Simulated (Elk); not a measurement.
Two Elk runs on Hf. The calculation used DFT, PBEsol, all-electron APW+lo, Dirac cores, scalar-relativistic bands (Elk 11.2.3 with local patches).

Command: `OMP_NUM_THREADS=1 elk` The run took about 17 s on 1 thread of a shared machine.

```
tasks
  0
  110
  115
  195

xctype
  22

rgkmax
  9

gmaxvr
  14

lmaxapw
  8

lmaxo
  8

lmaxi
  3

nrmtscf
  1.5

nempty
  12

epspot
  1e-06

epsengy
  1e-05

maxscl
  60

swidth
  0.008

stype
  0

lradstp
  2

mixtype
  1

hmaxvr
  6

tforce
  .true.

sppath
  './'

avec
  -3.43354542358 3.43354542358 3.43354542358
  3.43354542358 -3.43354542358 3.43354542358
  3.43354542358 3.43354542358 -3.43354542358

atoms
  1
  'Hf.in'
  1
  0.000000000000 0.000000000000 0.000000000000   0.000 0.000 0.000

ngridk
  7 7 7
```

Muffin-tin radii in the species files: Hf 2.32 bohr.

This run converged; total energy -15093.2761 Ha, charge error 0.0000 e; sphere charges Hf 69.15 e; gap none; Hf core levels 1s 65172.4, 2s 11134.8, 2p1/2 10634.6, 2p3/2 9443.3, 3s 2532.9, 3p1/2 2311.2, 3p3/2 2055.9, 3d3/2 1680.6, 3d5/2 1625.0, 4s 505.9, 4p1/2 415.1, 4p3/2 356.6, 4d3/2 207.4, 4d5/2 196.7 eV below the Fermi level; 22 SCF iterations.

A second input differs as follows:

```diff
@@ -1,7 +1,4 @@
 tasks
-  0
-  110
   115
-  195
 
 xctype
@@ -36,5 +33,5 @@
 
 maxscl
-  60
+  50
 
 swidth
```

Problem. What is wrong with it, and what happens?

Solution. The fault: a task that needs a ground state that wasn't run. The run refused before any iteration.
```
Error(readstate): error opening STATE.OUT
```
